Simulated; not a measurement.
Space group R-3m:H (No. 166). a = 2.881 Å, b = 2.881 Å, c = 14.973 Å, α = 90.00°, β = 90.00°, γ = 120.00°
| atom | site | symmetry | x | y | z |
| --- | --- | --- | --- | --- | --- |
| Mo | 6c | 3m | 0.3333 | 0.6667 | 0.9095 |
| N | 3a | -3m | 0.0000 | 0.0000 | 0.0000 |

Equation of state of this Mo$_{2}$N structure (not necessarily the ground state), with shape and atoms relaxed at each volume where symmetry leaves them free. It has no gap at any of these volumes. All numbers below come from an electronic-structure code, DFT r2SCAN, scalar-relativistic, plane waves, PAW.

Cutoff 500 eV; k points 18×18×18 on the computed 3-atom cell (Γ-centred); Gaussian smearing, width 0.10 eV; no spin polarisation.

```tsv
V (Å³/atom)	E − E(largest V) (meV/atom)	P (GPa)
11.237	9.23	22.94
11.596	-27.82	10.55
11.955	-39.25	0.00
12.313	-28.89	-8.98
12.672	0.00	-16.60
```

Task: Fit a third-order Birch–Murnaghan equation to E(V).

Result: V0 = 11.95 Å³/atom, B0 = 324 GPa, B0' = 4.4.

Spin polarisation was left out, and a magnetic state may lie lower.

Wall times with 3 atoms in the input, where recorded: r2SCAN fixed-volume relaxation (4 runs), 2.7 to 3.4 min each; r2SCAN cell relaxation, 4.1 min. They ran on one thread of Intel Xeon Platinum 8259CL (Skylake/Cascade Lake). This isn't a like-for-like benchmark. The hosts were shared, and the program was a development build.
